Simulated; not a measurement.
ZrO2 (Fm-3m) from a database structure: a one-shot G0W0 calculation (G0W0@PBE with 53 empty bands, a screening cutoff of 80 eV and an 8×8×8 mesh). Cell and atoms come from a relaxation with r2SCAN.

Input file:
```yaml
crystal:
  lattice:
    - [0.0, 2.5447138353, 2.5447138353]
    - [2.5447138353, 0.0, 2.5447138353]
    - [2.5447138353, 2.5447138353, 0.0]
  atoms:
    - { symbol: Zr, position: [0.0, 0.0, 0.0] }
    - { symbol: O, position: [0.25, 0.25, 0.25] }
    - { symbol: O, position: [0.75, 0.75, 0.75] }
kpoints:
  mp_grid: { grid: [8, 8, 8] }
hamiltonian:
  xc: pbe
scf:
  occupations: { method: fixed }
gw:
  n_empty_bands: 53
  ecut_chi: 80
  qp_bands: [v2, c2]
  qp_kpoints: band_edges
  screening: { model: contour_deformation }
```

Wall time 3 min on 1 × NVIDIA H100 80GB HBM3 with 2 threads of AMD EPYC 7R13 Processor (Zen 3), on a shared host, load about 0.9 per core; peak host memory 1.2 GiB.

Abridged output:
```
Functional definition: PBE
Crystal: 3 atoms, lattice volume = 32.957 Å³
Basis set: ecut = 420 eV, 645 PW (Γ)
Bands: 16, of which v1, the nominal top of the filled ones, is band 12 counted from 1 (11 counted from 0)
Symmetry: 48 space group operations
Space group: Fm-3m (ITA 225)
k-points: 29 of 512
preconditioner: auto → none  [insulator: Δε(μ)=3.393 eV  ℏωp=30.3 eV]
SCF 1 converged in 6 iterations: F = -5323.814284 eV  dr2 = 9.50e-11
SCF converged after 6 iterations
Free energy (F): -5323.814284 eV
Fermi energy:    12.157801 eV
--- Band table (eV; the first three rows and the last of 29) ---
  k-point 0: bands = […, 6.9250, 6.9250, 6.9250, 11.6248, 11.6248, 11.6248, 15.5187, 15.5187, 18.7410, 21.5255]
  k-point 1: bands = […, 7.0754, 7.0754, 7.3435, 11.2579, 11.3470, 11.3470, 15.8031, 15.8031, 19.2087, 21.0115]
  k-point 2: bands = […, 7.4448, 7.4448, 8.3310, 10.5253, 10.8586, 10.8586, 16.2119, 16.2119, 18.9851, 20.8737]
  k-point 28: bands = […, 7.4172, 7.5009, 9.7806, 9.7806, 10.7800, 11.9562, 16.6040, 16.7419, 18.4492, 18.4492]
--- G₀W₀: contour deformation, 6 samples at zero and on the imaginary axis and 2 off it, 512 q-points, 53 empty bands' worth ---
    ik  band        ε_KS         Σx   Σc(E_QP)       V_xc       Z   E_QP_lin       E_QP  E_QP is
     0    11     11.6248   -26.0844     4.8187   -21.0435  0.7629    11.4021    11.4027  root
     0    12     11.6248   -26.0844     4.8187   -21.0435  0.7629    11.4021    11.4027  root
     0    13     15.5187   -10.4542    -5.2756   -16.8849  0.8028    16.6890    16.6737  root
     0    14     15.5187   -10.4542    -5.2756   -16.8849  0.8028    16.6890    16.6737  root
     1    11     11.3470   -25.4554     4.6565   -20.5484  0.7631    11.0958    11.0965  root
     1    12     11.3470   -25.4554     4.6565   -20.5484  0.7631    11.0958    11.0965  root
     1    13     15.8031   -11.1714    -5.1455   -17.5063  0.7974    17.0093    16.9925  root
     1    14     15.8031   -11.1714    -5.1455   -17.5063  0.7974    17.0093    16.9925  root
     2    11     10.8586   -24.9932     4.6320   -20.0551  0.7605    10.5512    10.5525  root
     2    12     10.8586   -24.9932     4.6320   -20.0551  0.7605    10.5512    10.5525  root
     2    13     16.2119   -11.7545    -5.1600   -18.1592  0.7906    17.4763    17.4566  root
     2    14     16.2119   -11.7545    -5.1600   -18.1592  0.7906    17.4763    17.4566  root
     3    11     10.5718   -25.4262     4.8739   -20.2072  0.7560    10.2250    10.2266  root
     3    12     10.5718   -25.4262     4.8739   -20.2072  0.7560    10.2250    10.2266  root
     3    13     16.2517   -11.3431    -5.3437   -17.9408  0.7920    17.5261    17.5056  root
     3    14     16.2517   -11.3431    -5.3437   -17.9408  0.7920    17.5261    17.5056  root
     4    11     10.5171   -25.8873     5.0540   -20.4773  0.7537    10.1591    10.1610  root
     4    12     10.5171   -25.8873     5.0540   -20.4773  0.7537    10.1591    10.1610  root
     4    13     16.1554   -10.9113    -5.4553   -17.6125  0.7950    17.4214    17.4013  root
     4    14     16.1554   -10.9113    -5.4553   -17.6125  0.7950    17.4214    17.4013  root
     5    11     11.6601   -26.2338     4.8371   -21.1858  0.7628    11.4487    11.4492  root
     5    12     11.6601   -26.2338     4.8371   -21.1858  0.7628    11.4487    11.4492  root
     5    13     15.6892   -10.4688    -5.3742   -17.0193  0.8004    16.8820    16.8654  root
     5    14     15.9923   -11.6196    -5.0532   -17.8792  0.7942    17.2163    17.1987  root
     6    11     11.3801   -25.9362     4.7995   -20.8946  0.7616    11.1372    11.1379  root
     6    12     11.4465   -25.9794     4.7857   -20.9637  0.7621    11.2158    11.2164  root
     6    13     15.9980   -10.8669    -5.4075   -17.4914  0.7953    17.2338    17.2150  root
     6    14     16.3341   -12.1549    -5.0211   -18.4237  0.7883    17.6017    17.5817  root
     8    11     10.5372   -25.8369     5.0188   -20.4766  0.7540    10.1940    10.1957  root
     8    12     10.7950   -25.8471     4.9265   -20.6169  0.7565    10.4900    10.4913  root
     8    13     16.2600   -11.4163    -5.1952   -17.8436  0.7930    17.5113    17.4921  root
     8    14     16.2803   -10.9458    -5.5214   -17.7244  0.7927    17.5584    17.5373  root
     9    11     10.0918   -25.1010     4.9074   -19.8041  0.7517     9.7001     9.7024  root
     9    12     11.1209   -26.1748     4.9329   -20.9770  0.7586    10.8552    10.8561  root
     9    13     16.0759   -10.9229    -5.3069   -17.4457  0.7970    17.3101    17.2918  root
     9    14     16.5044   -11.6453    -5.3553   -18.2773  0.7875    17.8034    17.7810  root
  […]
```

The rows of the band table are 0: (0, 0, 0) = Γ, 1: (0, 0, 1/8), 2: (0, 0, 1/4), 28: (1/4, -1/2, -1/4).

The points are ik 0 = (0, 0, 0) (Γ), ik 1 = (0, 0, 1/8), ik 2 = (0, 0, 1/4), ik 3 = (0, 0, 3/8), ik 4 = (0, 0, -1/2), ik 5 = (0, 1/8, 1/8), ik 6 = (0, 1/8, 1/4), ik 8 = (0, 1/8, -1/2), ik 9 = (0, 1/8, -3/8), ik 11 = (0, 1/8, -1/8), ik 12 = (0, 1/4, 1/4), ik 13 = (0, 1/4, 3/8); band 12 is the last filled one.

The quasiparticle gap on this mesh is 4.63 eV (k = (0, -1/2, -1/2) to Γ), against 3.36 eV from PBE: +1.27 eV. Renormalisation factors Z lie between 0.75 and 0.80. The G0W0 figures hold for the stated bands, cutoff and mesh and aren't extrapolated.

No spin polarisation and no zero-point or thermal motion.
